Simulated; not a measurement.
**TlCrS2: magnetic order and moments**

The task, for TlCrS2: sweep the held total moment.

Method: DFT PBEsol, scalar-relativistic, plane waves, PAW.

1 further run of the same task is left out (it didn't finish).

### 1 Starting point

Symmetry: R3m, No. 160, trigonal system. Conventional cell: a = 3.538 Å, b = 3.538 Å, c = 21.920 Å, α = 90.00°, β = 90.00°, γ = 120.00°. Around Cr (site symmetry 3m) lie 6 S at 2.39 Å. Tl (site symmetry 3m) has 6 S at 3.16 Å and 6 Tl at 3.54 Å as nearest neighbours. Around S (site symmetry 3m) lie 3 Cr at 2.39 Å and 3 Tl at 3.16 Å.

As a file:

```cif
data_structure
_symmetry_space_group_name_H-M 'R3m:H'
_symmetry_Int_Tables_number 160
_cell_length_a 3.5380
_cell_length_b 3.5380
_cell_length_c 21.9200
_cell_angle_alpha 90.000
_cell_angle_beta 90.000
_cell_angle_gamma 120.000
_cell_volume 237.62
loop_
_atom_site_label
_atom_site_type_symbol
_atom_site_symmetry_multiplicity
_atom_site_Wyckoff_symbol
_atom_site_fract_x
_atom_site_fract_y
_atom_site_fract_z
_atom_site_occupancy
Cr1 Cr 3 a 0.00000 0.00000 0.00000 1
Tl1 Tl 3 a 0.66667 0.33333 0.16663 1
S1 S 3 a 0.33333 0.66667 0.27667 1
S2 S 3 a 0.33333 0.66667 0.05667 1
```

Source of the structure: the Crystallography Open Database. It is taken as it stands there.

### 2 The base run, which the others are set against

input.yaml

```yaml
crystal:
  lattice:
    - [1.7690004593, 1.0213328914, 7.30667]
    - [-1.7690004593, 1.0213328914, 7.30667]
    - [0.0, -2.0426657827, 7.30667]
  atoms:
    - { symbol: Cr, position: [0.0, 0.0, 0.0], spin: 2.89 }
    - { symbol: Tl, position: [0.8333, 0.8333, 0.8333] }
    - { symbol: S, position: [0.61, 0.61, 0.61] }
    - { symbol: S, position: [0.39, 0.39, 0.39] }
basis:
  ecutwfc: 420
kpoints:
  mp_grid: { grid: [12, 12, 12] }
hamiltonian:
  xc: pbesol
scf:
  occupations: { method: gaussian, width: 0.1 }
output:
  forces: true
  stress: true
  eigenvalues: true
  populations: true
  write_density: true
  write_potential: true
  elf: true
  volumetric_format: npy
magnetization:
  spin_polarized: true
```

Its results, from an earlier run: -4104.2351 eV/atom at zero smearing, pressure -0.24 GPa, largest force 0.164 eV/Å, no gap on the mesh, site moments Cr +2.63 μB, in 11 SCF cycles and 2.3 min.

### 3 Held total moment set to 0 μB

input.yaml

```yaml
crystal:
  lattice:
    - [1.7690004593, 1.0213328914, 7.30667]
    - [-1.7690004593, 1.0213328914, 7.30667]
    - [0.0, -2.0426657827, 7.30667]
  atoms:
    - { symbol: Cr, position: [0.0, 0.0, 0.0] }
    - { symbol: Tl, position: [0.8333, 0.8333, 0.8333] }
    - { symbol: S, position: [0.61, 0.61, 0.61] }
    - { symbol: S, position: [0.39, 0.39, 0.39] }
basis:
  ecutwfc: 420
kpoints:
  mp_grid: { grid: [12, 12, 12] }
hamiltonian:
  xc: pbesol
scf:
  occupations: { method: gaussian, width: 0.1 }
  lower_state_search: "off"
output:
  forces: true
  stress: true
  eigenvalues: true
magnetization:
  spin_polarized: true
  initial_magnetization: 0.0
  spin_locking: { lock_magnetization: hard }
```

Run with:

```sh
$ dft run input.yaml --threads 1 --pin off --max-ram 2560MiB --backend cpu --events-out ev --progress --plain --runs-dir out
```

The log of the run (excerpt; [...] marks lines left out):

```text
Warning: output.stress: scf.convergence.dr2_threshold = 1e-7 eV (the SCF's general default) is looser than the 4e-10 eV advised for a printed stress (1e-10 eV for each atom of the cell: 4). What an SCF threshold leaves in a stress goes as its square root, and in the free energy as the [...]
Warning: RAYON_NUM_THREADS=1 ignored (pool sized by the plan → 1); use --threads N
[...]
Pseudopotentials: kind: paw
Pseudopotential: Cr, paw, valence charge 14, recommended cutoff 420 eV (normal), Cr.paw
Pseudopotential: Tl, paw, valence charge 13, recommended cutoff 420 eV (normal), Tl.paw
Pseudopotential: S, paw, valence charge 6, recommended cutoff 420 eV (normal), S.paw
Functional definition: PBEsol
[...]
Crystal: 4 atoms, lattice volume = 79.207 Å³
Basis set: ecut = 420 eV, 1531 PW (Γ), FFT grids on a1−a3, a2−a3, a3, exchange–correlation on 48×48×108 points (8 copies of the dense FFT grid, shifted against one another)
Bands: 24, of which v1, the nominal top of the filled ones, is band 20 counted from 1 (19 counted from 0)
Symmetry: 6 space group operations
Space group: R3m (ITA 160), of the structure as read, at distance tolerance 4.3e-5 Å
k-points: 189 of 1728 (time reversal used)
[...]
SCF iter   1: F=—  HF=-16418.301272 eV  |F-HF|=—  |Δ(HF+E_count)|=         —  Δρ=7.38e-2 (↑7.38e-2 ↓7.38e-2)  dr2=3.13e1  dr2_m=0.00e0  M=0.000 μB ∫|m|=0.000 μB  β_m=0.30  ethr=3.10e-3  ⟨swp⟩=5.3  Hψ=17780  notcnv=0
[...]
spin=Collinear: Kerker preconditioning applied to the charge; magnetization (m = ρ↑ − ρ↓) channel mixes plain (no charge-response kernel on spin).
[...]
SCF iter  12: F=-16415.966643 eV  HF=-16415.966643 eV  |F-HF|=4.17e-8  |Δ(HF+E_count)|=   5.23e-8  Δρ=2.19e-6 (↑2.19e-6 ↓2.19e-6)  dr2=5.60e-8  dr2_m=0.00e0  M=0.000 μB ∫|m|=0.000 μB  ethr=2.56e-10  ⟨swp⟩=3.0  Hψ=14798  notcnv=0
[...]
SCF converged after 12 iterations
Stability checked in part: among states of this total moment the steps that led to this state did not find it unstable. No probe was made; neither looks for a lower state of another moment (fixed_total_moment; see scf.lower_state_search)
Magnetization: 0.0000 μB (19.5000 up, 19.5000 down)
Absolute magnetization: 0.0000 μB (∫|ρ↑−ρ↓|)
Spin contamination: 0.0000 ħ² per cell (⟨S²⟩ above its minimum at these occupations)
Per-site moments (μB) at R_I (Å): [(0.0, 0.9861580245988468), (0.0, 1.3033205768036713), (0.0, 0.9861580245988468), (0.0, 0.9861580245988468)]
Free energy (F): -16415.966643 eV
[...]
E sigma→0 (E₀):  -16415.947168 eV
Entropy (-TS):   -0.038950 eV (-9.737 meV/atom)
Fermi energy:    9.847644 (↑ 9.847644, ↓ 9.847644) eV
[...]
--- Forces (eV/Å), atoms counted from 1 ---
  atom   1  Cr    -0.00000000    -0.00000000    -0.00860294
  atom   2  Tl     0.00000000     0.00000000     0.08711019
  atom   3  S     -0.00000000     0.00000000     0.22934047
  atom   4  S      0.00000000    -0.00000000    -0.30787828
[...]
--- Stress (GPa, compression-positive) ---
       -8.179913      -0.000000      -0.000000
       -0.000000      -8.179913       0.000000
       -0.000000       0.000000      -1.645428
  P = ⅓ Tr σ = -6.0018 GPa (-60.018 kbar)
--- Band table (eV; the first three rows and the last of 378) ---
  k-point 0 ↑: bands = ["-61.8375", "-33.3374", "-33.3374", "-33.2358", "-4.6353", "-2.9936", "-1.7409", "-1.7069", "-1.7069", "-1.4224", "-1.4224", "1.4091", "6.0326", "6.0326", "6.4104", "7.1683", "8.8545", "8.8545", "9.2103", "9.2103", "10.2514", "12.2763", "12.2763", "14.3816"]
[...]
```

Run time: 42 s. Hardware: 1 thread of Arm Neoverse V1, shared host; peak memory 0.64 GiB.

Result: -4103.9868 eV/atom at zero smearing, pressure -6.00 GPa, largest force 0.308 eV/Å and no gap on the mesh. The log warns that no starting moments were given.

### 4 Held total moment: 0.5 μB

input.yaml: that of step 3 with these lines changed.

```diff
@@ -25,3 +25,3 @@
   spin_polarized: true
-  initial_magnetization: 0.0
+  initial_magnetization: 0.5
   spin_locking: { lock_magnetization: hard }
```

Run with:

```sh
$ dft run input.yaml --threads 1 --pin off --max-ram 2560MiB --backend cpu --events-out ev --progress --plain --runs-dir out
```

The log of the run (excerpt; [...] marks lines left out):

```text
Warning: output.stress: scf.convergence.dr2_threshold = 1e-7 eV (the SCF's general default) is looser than the 4e-10 eV advised for a printed stress (1e-10 eV for each atom of the cell: 4). What an SCF threshold leaves in a stress goes as its square root, and in the free energy as the [...]
Warning: RAYON_NUM_THREADS=1 ignored (pool sized by the plan → 1); use --threads N
[...]
Pseudopotentials: kind: paw
Pseudopotential: Cr, paw, valence charge 14, recommended cutoff 420 eV (normal), Cr.paw
Pseudopotential: Tl, paw, valence charge 13, recommended cutoff 420 eV (normal), Tl.paw
Pseudopotential: S, paw, valence charge 6, recommended cutoff 420 eV (normal), S.paw
Functional definition: PBEsol
[...]
Crystal: 4 atoms, lattice volume = 79.207 Å³
Basis set: ecut = 420 eV, 1531 PW (Γ), FFT grids on a1−a3, a2−a3, a3, exchange–correlation on 48×48×108 points (8 copies of the dense FFT grid, shifted against one another)
Bands: 24, of which v1, the nominal top of the filled ones, is band 20 counted from 1 (19 counted from 0)
[...]
Magnetization: 0.5000 μB (19.7500 up, 19.2500 down)
Absolute magnetization: 1.3141 μB (∫|ρ↑−ρ↓|, with the PAW one-centre terms)
Spin contamination: 0.7068 ħ² per cell (⟨S²⟩ above its minimum at these occupations)
Per-site moments (μB) at R_I (Å): [(0.5621304526049073, 0.9861580245988468), (-0.03231076497019582, 1.3033205768036713), (-0.01663403217435232, 0.9861580245988468), (-0.014825089385654666, 0.9861580245988468)]
Free energy (F): -16416.088128 eV
[...]
E sigma→0 (E₀):  -16416.078704 eV
Entropy (-TS):   -0.018848 eV (-4.712 meV/atom)
Fermi energy:    9.808273 (↑ 9.574128, ↓ 10.042418) eV
[...]
--- Forces (eV/Å), atoms counted from 1 ---
  atom   1  Cr     0.00000000    -0.00000000    -0.03844262
  atom   2  Tl     0.00000000     0.00000000     0.06980757
  atom   3  S      0.00000000     0.00000000     0.07443408
  atom   4  S      0.00000000    -0.00000000    -0.10580359
[...]
--- Stress (GPa, compression-positive) ---
       -6.353365      -0.000000      -0.000000
       -0.000000      -6.353365       0.000000
       -0.000000       0.000000      -0.108067
  P = ⅓ Tr σ = -4.2716 GPa (-42.716 kbar)
--- Band table (eV; the first three rows and the last of 378) ---
[... band rows left out ...]
[...]
```

Wall time 11 min (1 thread of Arm Neoverse V1, shared host); peak memory 1.6 GiB.

Read-out: -4104.0197 eV/atom at zero smearing, pressure -4.27 GPa, largest force 0.106 eV/Å and no gap on the mesh. Site moments in spheres: Cr +0.56 μB; cell moment 0.50 μB.

### 5 Held total moment set to 1.5 μB

input.yaml: that of step 4 with these lines changed.

```diff
@@ -25,3 +25,3 @@
   spin_polarized: true
-  initial_magnetization: 0.5
+  initial_magnetization: 1.5
   spin_locking: { lock_magnetization: hard }
```

Run with:

```sh
$ dft run input.yaml --threads 1 --pin off --max-ram 2560MiB --backend cpu --events-out ev --progress --plain --runs-dir out
```

The log of the run (excerpt; [...] marks lines left out):

```text
Warning: output.stress: scf.convergence.dr2_threshold = 1e-7 eV (the SCF's general default) is looser than the 4e-10 eV advised for a printed stress (1e-10 eV for each atom of the cell: 4). What an SCF threshold leaves in a stress goes as its square root, and in the free energy as the [...]
Warning: RAYON_NUM_THREADS=1 ignored (pool sized by the plan → 1); use --threads N
[...]
Pseudopotentials: kind: paw
Pseudopotential: Cr, paw, valence charge 14, recommended cutoff 420 eV (normal), Cr.paw
Pseudopotential: Tl, paw, valence charge 13, recommended cutoff 420 eV (normal), Tl.paw
Pseudopotential: S, paw, valence charge 6, recommended cutoff 420 eV (normal), S.paw
Functional definition: PBEsol
[...]
Crystal: 4 atoms, lattice volume = 79.207 Å³
Basis set: ecut = 420 eV, 1531 PW (Γ), FFT grids on a1−a3, a2−a3, a3, exchange–correlation on 48×48×108 points (8 copies of the dense FFT grid, shifted against one another)
Bands: 25, of which v1, the nominal top of the filled ones, is band 20 counted from 1 (19 counted from 0)
[...]
Magnetization: 1.5000 μB (20.2500 up, 18.7500 down)
Absolute magnetization: 2.3185 μB (∫|ρ↑−ρ↓|, with the PAW one-centre terms)
Spin contamination: 0.2293 ħ² per cell (⟨S²⟩ above its minimum at these occupations)
Per-site moments (μB) at R_I (Å): [(1.6973070644995638, 0.9861580245988468), (-0.07126583991724002, 1.3033205768036713), (-0.08720663021860607, 0.9861580245988468), (-0.09523097514575993, 0.9861580245988468)]
Free energy (F): -16416.367856 eV
[...]
E sigma→0 (E₀):  -16416.353433 eV
Entropy (-TS):   -0.028846 eV (-7.211 meV/atom)
Fermi energy:    9.786008 (↑ 9.333199, ↓ 10.238817) eV
[...]
--- Forces (eV/Å), atoms counted from 1 ---
  atom   1  Cr     0.00000000    -0.00000000    -0.02644202
  atom   2  Tl     0.00000000     0.00000000     0.07867667
  atom   3  S      0.00000000     0.00000000     0.22732540
  atom   4  S      0.00000000    -0.00000000    -0.27956340
[...]
--- Stress (GPa, compression-positive) ---
       -6.014668      -0.000000      -0.000000
       -0.000000      -6.014668       0.000000
       -0.000000       0.000000      -0.571013
  P = ⅓ Tr σ = -4.2001 GPa (-42.001 kbar)
--- Band table (eV; the first three rows and the last of 378) ---
[... band rows left out ...]
[...]
```

It took 2 min on 1 thread of Arm Neoverse V1, shared host; peak memory 0.76 GiB.

This run gives -4104.0884 eV/atom at zero smearing, pressure -4.20 GPa, largest force 0.280 eV/Å and no gap on the mesh. Site moments in spheres: Cr +1.70, Tl -0.07, S -0.09, S -0.10 μB; cell moment 1.50 μB.

### 6 Held total moment: 2 μB

input.yaml: that of step 5 with these lines changed.

```diff
@@ -25,3 +25,3 @@
   spin_polarized: true
-  initial_magnetization: 1.5
+  initial_magnetization: 2.0
   spin_locking: { lock_magnetization: hard }
```

Run with:

```sh
$ dft run input.yaml --threads 1 --pin off --max-ram 2560MiB --backend cpu --events-out ev --progress --plain --runs-dir out
```

The log of the run (excerpt; [...] marks lines left out):

```text
[...]
SCF converged after 14 iterations
Stability checked in part: among states of this total moment the steps that led to this state did not find it unstable. No probe was made; neither looks for a lower state of another moment (fixed_total_moment; see scf.lower_state_search)
an eigenvalue changed by more than its tolerance at an iteration that met the thresholds in force, so the SCF went on 1 time: the last check found none over its tolerance
Magnetization: 2.0000 μB (20.5000 up, 18.5000 down)
Absolute magnetization: 2.9037 μB (∫|ρ↑−ρ↓|, with the PAW one-centre terms)
Spin contamination: 0.2949 ħ² per cell (⟨S²⟩ above its minimum at these occupations)
Per-site moments (μB) at R_I (Å): [(2.160523867217867, 0.9861580245988468), (-0.08292003470636712, 1.3033205768036713), (-0.09562134110567964, 0.9861580245988468), (-0.10237751836196661, 0.9861580245988468)]
Free energy (F): -16416.616270 eV
[...]
E sigma→0 (E₀):  -16416.607654 eV
Entropy (-TS):   -0.017232 eV (-4.308 meV/atom)
Fermi energy:    9.786818 (↑ 9.262208, ↓ 10.311428) eV
[...]
--- Forces (eV/Å), atoms counted from 1 ---
  atom   1  Cr     0.00000000    -0.00000000    -0.00239922
  atom   2  Tl     0.00000000     0.00000000     0.06276017
  atom   3  S      0.00000000     0.00000000     0.17385663
  atom   4  S      0.00000000    -0.00000000    -0.23423259
[...]
--- Stress (GPa, compression-positive) ---
       -4.497199      -0.000000      -0.000000
       -0.000000      -4.497199       0.000000
       -0.000000       0.000000       0.378613
  P = ⅓ Tr σ = -2.8719 GPa (-28.719 kbar)
--- Band table (eV; the first three rows and the last of 378) ---
  k-point 0 ↑: bands = ["-62.8770", "-34.3402", "-34.3402", "-34.3290", "-4.6546", "-2.9707", "-1.5911", "-1.5332", "-1.5332", "-1.2849", "-1.2849", "1.5220", "5.7071", "5.7071", "6.2183", "7.2425", "8.2004", "8.2004", "8.8561", "8.8561", "9.4287", "11.8992", "11.8992", "14.3189", "15.1364"]
[...]
```

Wall time 1.9 min (1 thread of Arm Neoverse V1, shared host); peak memory 0.76 GiB.

Read-out: -4104.1519 eV/atom at zero smearing, pressure -2.87 GPa, largest force 0.234 eV/Å and no gap on the mesh. Site moments in spheres: Cr +2.16, Tl -0.08, S -0.10 (×2) μB; cell moment 2.00 μB.

### 7 Held total moment set to 2.5 μB

input.yaml: that of step 6 with these lines changed.

```diff
@@ -25,3 +25,3 @@
   spin_polarized: true
-  initial_magnetization: 2.0
+  initial_magnetization: 2.5
   spin_locking: { lock_magnetization: hard }
```

Run with:

```sh
$ dft run input.yaml --threads 1 --pin off --max-ram 2560MiB --backend cpu --events-out ev --progress --plain --runs-dir out
```

The log of the run (excerpt; [...] marks lines left out):

```text
Warning: output.stress: scf.convergence.dr2_threshold = 1e-7 eV (the SCF's general default) is looser than the 4e-10 eV advised for a printed stress (1e-10 eV for each atom of the cell: 4). What an SCF threshold leaves in a stress goes as its square root, and in the free energy as the [...]
Warning: RAYON_NUM_THREADS=1 ignored (pool sized by the plan → 1); use --threads N
[...]
Pseudopotentials: kind: paw
Pseudopotential: Cr, paw, valence charge 14, recommended cutoff 420 eV (normal), Cr.paw
Pseudopotential: Tl, paw, valence charge 13, recommended cutoff 420 eV (normal), Tl.paw
Pseudopotential: S, paw, valence charge 6, recommended cutoff 420 eV (normal), S.paw
Functional definition: PBEsol
[...]
Crystal: 4 atoms, lattice volume = 79.207 Å³
Basis set: ecut = 420 eV, 1531 PW (Γ), FFT grids on a1−a3, a2−a3, a3, exchange–correlation on 48×48×108 points (8 copies of the dense FFT grid, shifted against one another)
Bands: 25, of which v1, the nominal top of the filled ones, is band 20 counted from 1 (19 counted from 0)
[...]
Magnetization: 2.5000 μB (20.7500 up, 18.2500 down)
Absolute magnetization: 3.1837 μB (∫|ρ↑−ρ↓|, with the PAW one-centre terms)
Spin contamination: 0.2461 ħ² per cell (⟨S²⟩ above its minimum at these occupations)
Per-site moments (μB) at R_I (Å): [(2.477709247399498, 0.9861580245988468), (-0.05205816063132182, 1.3033205768036713), (-0.08522639357183058, 0.9861580245988468), (-0.0843253186440102, 0.9861580245988468)]
Free energy (F): -16416.849153 eV
[...]
E sigma→0 (E₀):  -16416.844465 eV
Entropy (-TS):   -0.009377 eV (-2.344 meV/atom)
Fermi energy:    9.835054 (↑ 9.472964, ↓ 10.197145) eV
[...]
--- Forces (eV/Å), atoms counted from 1 ---
  atom   1  Cr    -0.00000000     0.00000000     0.01978070
  atom   2  Tl     0.00000000     0.00000000     0.03358572
  atom   3  S      0.00000000     0.00000000     0.08595243
  atom   4  S      0.00000000    -0.00000000    -0.13932840
[...]
--- Stress (GPa, compression-positive) ---
       -2.450267      -0.000000      -0.000000
       -0.000000      -2.450267       0.000000
       -0.000000       0.000000       0.540477
  P = ⅓ Tr σ = -1.4534 GPa (-14.534 kbar)
--- Band table (eV; the first three rows and the last of 378) ---
[... band rows left out ...]
[...]
```

Run time: 92 s. Hardware: 1 thread of Arm Neoverse V1, shared host; peak memory 0.76 GiB.

This run gives -4104.2111 eV/atom at zero smearing, pressure -1.45 GPa, largest force 0.139 eV/Å and no gap on the mesh. Site moments in spheres: Cr +2.48, Tl -0.05, S -0.09, S -0.08 μB; cell moment 2.50 μB.

### 8 Held total moment: 3 μB

input.yaml: that of step 7 with these lines changed.

```diff
@@ -25,3 +25,3 @@
   spin_polarized: true
-  initial_magnetization: 2.5
+  initial_magnetization: 3.0
   spin_locking: { lock_magnetization: hard }
```

Run with:

```sh
$ dft run input.yaml --threads 1 --pin off --max-ram 2560MiB --backend cpu --events-out ev --progress --plain --runs-dir out
```

The log of the run (excerpt; [...] marks lines left out):

```text
[...]
SCF converged after 12 iterations
Stability checked in part: among states of this total moment the steps that led to this state did not find it unstable. No probe was made; neither looks for a lower state of another moment (fixed_total_moment; see scf.lower_state_search)
an eigenvalue changed by more than its tolerance at an iteration that met the thresholds in force, so the SCF went on 1 time: the last check found none over its tolerance
Magnetization: 3.0000 μB (21.0000 up, 18.0000 down)
Absolute magnetization: 3.2693 μB (∫|ρ↑−ρ↓|, with the PAW one-centre terms)
Spin contamination: 0.0671 ħ² per cell (⟨S²⟩ above its minimum at these occupations)
Per-site moments (μB) at R_I (Å): [(2.6363147990851887, 0.9861580245988468), (0.02086788951874302, 1.3033205768036713), (-0.044229951958454077, 0.9861580245988468), (-0.03456469861191683, 0.9861580245988468)]
Free energy (F): -16416.941642 eV
[...]
E sigma→0 (E₀):  -16416.939589 eV
Entropy (-TS):   -0.004107 eV (-1.027 meV/atom)
Fermi energy:    9.825008 (↑ 9.894108, ↓ 9.755908) eV
[...]
--- Forces (eV/Å), atoms counted from 1 ---
  atom   1  Cr    -0.00000000     0.00000000     0.07840649
  atom   2  Tl     0.00000000     0.00000000     0.01880377
  atom   3  S      0.00000000    -0.00000000    -0.17872712
  atom   4  S      0.00000000     0.00000000     0.08150829
[...]
--- Stress (GPa, compression-positive) ---
       -0.174070      -0.000000      -0.000000
       -0.000000      -0.174070       0.000000
       -0.000000       0.000000      -0.148377
  P = ⅓ Tr σ = -0.1655 GPa (-1.655 kbar)
--- Band table (eV; the first three rows and the last of 378) ---
  k-point 0 ↑: bands = ["-62.7771", "-34.2625", "-34.2340", "-34.2340", "-4.5252", "-2.8327", "-1.8316", "-1.8243", "-1.8243", "-1.5061", "-1.5061", "1.3364", "5.8345", "5.8345", "6.2015", "7.2767", "8.2755", "8.2755", "9.0059", "9.0059", "9.4503", "12.0305", "12.0305", "14.3480", [...]
[...]
```

Wall time 1.7 min (1 thread of Arm Neoverse V1, shared host); peak memory 0.78 GiB.

This run gives -4104.2349 eV/atom at zero smearing, pressure -0.17 GPa, largest force 0.179 eV/Å and no gap on the mesh. Site moments in spheres: Cr +2.64 μB; cell moment 3.00 μB.

(Continued in part 2 of 2.)
